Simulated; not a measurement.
ScAg (Pm-3m), phonons: input and output

Method: PBEsol, PAW on the program's default frozen-core files (fitted under PBE), scalar-relativistic.

The cell is the relaxed one with its volume scaled by 0.985.

Launched as:

```sh
dft run input.yaml --threads 1 --pin off --max-ram 3072MiB --backend cpu --events-out ev --progress --plain --runs-dir out
```

input.yaml:

```yaml
crystal:
  lattice:
    - [3.3666034977, 0.0, 0.0]
    - [0.0, 3.3666034977, 0.0]
    - [0.0, 0.0, 3.3666034977]
  atoms:
    - { symbol: Sc, position: [0.5, 0.5, 0.5] }
    - { symbol: Ag, position: [0.0, 0.0, 0.0] }
kpoints:
  mp_grid: { grid: [10, 10, 10] }
scf:
  occupations: { method: fermi_dirac, width: 0.08 }
hamiltonian:
  xc: pbesol
  pseudopotentials: { kind: paw }
phonons:
  qmesh: [2, 2, 2]
  qpath:
    path:
      - [0.0, 0.0, 0.0]
      - [0.0, 0.5, 0.0]
      - [0.5, 0.5, 0.0]
      - [0.0, 0.0, 0.0]
      - [0.5, 0.5, 0.5]
      - [0.0, 0.5, 0.0]
      - [0.5, 0.5, 0.5]
      - [0.5, 0.5, 0.0]
    npoints: 6
  temperatures: { t_min: 0, t_max: 1000, t_step: 100 }
```

The program printed:

```
Warning: RAYON_NUM_THREADS=1 ignored (pool sized by the plan → 1); use --threads N
Engine: dft, aarch64-unknown-linux-gnu
Pseudopotentials: kind: paw
Pseudopotential: Sc, paw, valence charge 11, recommended cutoff 420 eV (normal), Sc.paw
Pseudopotential: Ag, paw, valence charge 19, recommended cutoff 420 eV (normal), Ag.paw
Functional definition: PBEsol
  exchange = pbesol_x
  correlation = pbesol_c
Crystal: 4 atoms, lattice volume = 76.314 Å³
Basis set: ecut = 420 eV, 1507 PW (Γ), FFT grids on a1, a2, a2+a3, exchange–correlation on 48×64×64 points (8 copies of the dense FFT grid, shifted against one another)
Bands: 38, of which v1, the nominal top of the filled ones, is band 30 counted from 1 (29 counted from 0)
Symmetry: 32 space group operations
k-points: 72 of 500
Non-local potential: Sc, projectors of the file, l = 0: 3, l = 1: 2, l = 2: 3, l = 3: 1
Non-local potential: Ag, projectors of the file, l = 0: 3, l = 1: 2, l = 2: 2, l = 3: 1
PAW form: soft (Blöchl's): semilocal exchange-correlation on the pseudo side does not see the compensation charge
[... 142 lines left out ...]
  symmetry images taken by strict's conditions (phonons.symmetry_images: auto; settled by no image being taken that strict refuses)
  supercell 2 (2 cells, vectors [1, 0, 0], [0, 1, 0], [0, 0, 2] in multiples of the cell's): 2 displaced members by 0.0025 Å; free energy -19268.476948 eV; taken off its force constants: by the sum rule 8.9e-4, by the ...
  symmetry images taken by strict's conditions (phonons.symmetry_images: auto; settled by no image being taken that strict refuses)
  supercell 3 (2 cells, vectors [0, 1, -1], [-1, 1, 0], [0, 0, 2] in multiples of the cell's): 2 displaced members by 0.0025 Å; free energy -19268.476948 eV; taken off its force constants: by the sum rule 5.0e-4, by the ...
  symmetry images taken by strict's conditions (phonons.symmetry_images: auto; settled by no image being taken that strict refuses)
  q = [0.0000, 0.0000, 0.0000] (star 1, supercell 1; hermiticity 0.00e0, symmetrization 3.31e-6): -0.00 -0.00 0.00 172.10 172.10 172.10
  q = [0.0000, 0.0000, -0.5000] (star 3, supercell 2; hermiticity 1.01e-16, symmetrization 1.51e-16): 88.83 94.18 94.18 151.37 151.37 223.99
  q = [0.0000, -0.5000, -0.5000] (star 3, supercell 1; hermiticity 8.40e-17, symmetrization 6.75e-16): 21.16 21.16 89.87 128.10 216.98 216.98
  q = [-0.5000, -0.5000, -0.5000] (star 1, supercell 3; hermiticity 9.47e-17, symmetrization 7.88e-16): 73.69 73.69 73.69 217.42 217.42 217.42
  joined force constants: q→R imaginary residual 1.94e-17
  density of states and harmonic sums: on the 18×18×18 q-mesh, interpolated from the force constants of a 2×2×2 supercell (no non-analytic term)
  largest difference from the sums on the solved wave vectors: F 4.60e-2 eV, S 7.83e-5 and C_V 3.23e-5 eV/K
```

The run converged.

### Phonons on the q mesh

Harmonic phonons of a crystal by Kohn-Sham DFT at the given cell, standard atomic masses, acoustic sum rule imposed; negative wavenumbers are unstable modes; one row a degenerate set, branches counted upwards.

```json
{
 "Unstable phonons": "no"
}
```

```tsv
point	q a (r.l.u.)	q b (r.l.u.)	q c (r.l.u.)	branch	phonon wavenumber (cm⁻¹)	degeneracy
Gamma	0	0	0	4	172.1	3
X	0.5	0	0	1	88.8	1
X	0.5	0	0	2	94.2	2
X	0.5	0	0	4	151.4	2
X	0.5	0	0	6	224	1
M	0.5	0.5	0	1	21.2	2
M	0.5	0.5	0	3	89.9	1
M	0.5	0.5	0	4	128.1	1
M	0.5	0.5	0	5	217	2
R	0.5	0.5	0.5	1	73.7	3
R	0.5	0.5	0.5	4	217.4	3
```

Zone-centre phonons:

Optical zone-centre levels upwards with Mulliken labels, activity, and the element with most of the kinetic energy.

```
Point group : m-3m
```

| number | phonon wavenumber (cm⁻¹) | label | infrared | raman | lead element |
| --- | --- | --- | --- | --- | --- |
| 1 | 172.1 | T1u | yes | no | Sc |

**Harmonic thermodynamics**

Sums over wave vectors interpolated from the q mesh.

* Zero point energy: 23.68 meV/atom

```tsv
temperature (K)	phonon heat capacity (k_B/atom)	phonon entropy (k_B/atom)	phonon free energy (meV/atom)
100	2.231	2.073	16.11
200	2.759	3.83	-9.93
300	2.888	4.978	-48.18
400	2.936	5.817	-94.85
500	2.958	6.474	-147.9
600	2.971	7.015	-206.1
700	2.979	7.473	-268.6
800	2.983	7.872	-334.7
900	2.987	8.223	-404.1
1000	2.989	8.538	-476.4
```

Known limits: frozen-core PAW files fitted under PBE, their cores solved anew for the functional of the run; responses of metals move with mesh and smearing; cell scaled away from its relaxed volume; a very soft zone-boundary mode, near an instability or sensitive to the mesh; activity by symmetry alone, a metal screens infrared modes; coarse q mesh.

Time and hardware: 2.9 min on 1 thread of Arm Neoverse V2, on a shared host, peak memory 0.64 GiB.
